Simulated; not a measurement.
# CdTe (zincblende): a single-point run

The task is a single-point run on CdTe (zincblende). The structure is shown as the input types it.

Method: DFT PBE, scalar-relativistic, plane waves, PAW.

**What is known from experiment.**

**Q: What is the structure, and how large is the cell?**

A: The phase is cubic zinc blende, space group $F\bar{4}3m$, and the compiled cell edge at room temperature is $a = 6.4805 \pm 0.0004$ Å [1]. A static, zero-kelvin cell should be smaller by several thousandths of an ångström, because thermal expansion and zero-point motion both enlarge the measured one; that is well beyond the quoted uncertainty. In a nanocrystalline quantum-dot film on ZMO/CdS, annealed at low temperature, electron microscopy gives a (111) spacing of about $0.369$ nm [13]. This is a little over 1% below the spacing implied by the bulk cell, and is a doubtful guide to the ideal crystal.

**Q: What are the band gap and the nearby optical energies?**

A: The compiled gap is $1.606$ eV at 2 K [3], and the free-exciton binding energy is $10$ meV [6]. An exciton line therefore lies below the gap by that amount. Spin-orbit splitting raises the valence-band top, so a calculation without it should give a gap larger by about $0.3$ eV, other things being equal. Zero-point motion lowers the measured gap further. The $E_1$ transition is put at $3.44$ eV at 77 K and $3.28$ eV at room temperature [5], a fall of $0.16$ eV on warming.

**Q: What are the zone-centre phonons and the dielectric constants?**

A: Compiled room-temperature Raman values are $140$ cm$^{-1}$ for the TO mode and $169$ cm$^{-1}$ for the LO mode [2]. A second compilation has $140$ and $170$ cm$^{-1}$ [5], and infrared reflectivity also gives $140$ cm$^{-1}$ for TO [10]. The static relative permittivity is $10.2$ [4] and the high-frequency constant $7.2$ [7], both at room temperature. With the TO and LO frequencies above, they satisfy the Lyddane–Sachs–Teller relation to within a few per cent. Like the other figures from reference works, these suit a general comparison better than a fine test.

**Q: How stiff is the crystal, and how do its bands respond to shear?**

A: The compiled elastic constants are $C_{11} = 53.3$, $C_{12} = 36.5$ and $C_{44} = 20.4$ GPa [9]. The first two imply a bulk modulus of about $42$ GPa, as also tabulated [8]. For the valence-band shear deformation potential $b$, one paper quotes two earlier experimental results, $-1.05 \pm 0.01$ eV and $1.24$ eV, the second printed without a minus sign [12]. Their magnitudes differ by roughly $0.2$ eV. The same paper describes its own result as close to the first [12].

**Q: What happens under pressure?**

A: In a Bridgman-grown n-type single crystal compressed at room temperature, resistivity, carrier density and mobility change abruptly at about $4$ GPa [11]. The authors assign this to the transition to the rock-salt phase and find it in agreement with X-ray diffraction [11]. An onset seen on compression can lie above the equilibrium pressure that calculated enthalpies give.

Sources

[1] a printed reference work, on crystal structures and unit cells of minerals
[2] a printed reference work, on zone-centre phonons in semiconductors and insulators
[3] a printed reference work, on properties of compound semiconductors and elemental semiconductors
[4] a printed reference work, on semiconductor lattice properties for microwave transistors
[5] a printed reference work, on Raman scattering in narrow gap semiconductors
[6] a printed reference work, on luminescence-related properties of II-VI compound semiconductors
[7] a printed reference work, on mercury cadmium telluride alloy properties for infrared detectors
[8] a printed reference work, on semiconductor families for infrared photodetectors
[9] a printed reference work, on elastic constants of cubic semiconductor crystals
[10] a printed reference work, on infrared lattice optical properties of polar semiconductors
[11] "Hall-effect and resistivity measurements in CdTe and ZnTe at high pressure: Electronic structure of impurities in the zincblende phase and the semi-metallic or metallic character of the high-pressure phases" (2010, arXiv:1009.4304)
[12] "Angle-resolved optically detected magnetic resonance as a tool for strain determination in nanostructures" (2021, arXiv:2106.06451)
[13] "Study on the Aqueous CdTe Quantum Dots Solar Device Deposited by Blade Coating on Magnesium Zinc Oxide Window Layer" (2022, doi:10.3390/nano12091523)

This is context; the session makes no direct comparison.

## Step 1: The starting structure

Symmetry: F-43m, No. 216, cubic system. Conventional cell: a = 6.410 Å, b = 6.410 Å, c = 6.410 Å, α = 90.00°, β = 90.00°, γ = 90.00°. Cd (site symmetry -43m) has 4 Te at 2.78 Å in its first shell of neighbours. Te (site symmetry -43m) is surrounded by 4 Cd at 2.78 Å.

Structure file:

```cif
data_structure
_symmetry_space_group_name_H-M 'F-43m'
_symmetry_Int_Tables_number 216
_cell_length_a 6.4100
_cell_length_b 6.4100
_cell_length_c 6.4100
_cell_angle_alpha 90.000
_cell_angle_beta 90.000
_cell_angle_gamma 90.000
_cell_volume 263.37
loop_
_atom_site_label
_atom_site_type_symbol
_atom_site_symmetry_multiplicity
_atom_site_Wyckoff_symbol
_atom_site_fract_x
_atom_site_fract_y
_atom_site_fract_z
_atom_site_occupancy
Cd1 Cd 4 a 0.00000 0.00000 0.00000 1
Te1 Te 4 d 0.25000 0.25000 0.75000 1
```

## Step 2: The run

input.yaml

```yaml
crystal:
  lattice:
    - [0.0, 3.2049986979, 3.2049986979]
    - [3.2049986979, 0.0, 3.2049986979]
    - [3.2049986979, 3.2049986979, 0.0]
  atoms:
    - { symbol: Cd, position: [0.0, 0.0, 0.0] }
    - { symbol: Te, position: [0.25, 0.25, 0.25] }
basis:
  ecutwfc: 420
  ecutrho_ratio: 4
kpoints:
  mp_grid: { grid: [6, 6, 6] }
hamiltonian:
  xc: pbe
scf:
  occupations: { method: gaussian, width: 0.05 }
  mixing: { algorithm: anderson, beta: 0.001, ndim: 1 }
  max_iter: 80
output:
  forces: true
  stress: true
```

Command:

```sh
> dft run input.yaml --threads 4 --pin off --max-ram 8192MiB --backend cpu --events-out ev --progress --plain --runs-dir out
```

Q: Will this input give a usable result? If not, why, and what should change?

This run ends as converged. That alone doesn't make the input a sound one.

Look at the input: scf.mixing.algorithm is anderson; scf.mixing.beta is 0.001; scf.mixing.ndim is 1. What could go wrong: mixing too weak. The residual crept for many cycles and then fell at once, which so weak a step can't do by itself: the program changed its mixing. Several mixing settings were changed at once, so this run can't tell how much each is to blame.

Run again and compare: delete scf.mixing.algorithm, scf.mixing.beta and scf.mixing.ndim (the default then holds).

Of two timed runs behind this (inputs of 2 atoms), the shorter took 1.3 s of wall time and the longer 3.4 s, on 4 threads of Arm Neoverse V1. Of these: PBE single point, 1.3 s. The hosts were shared, and the program was a development build.
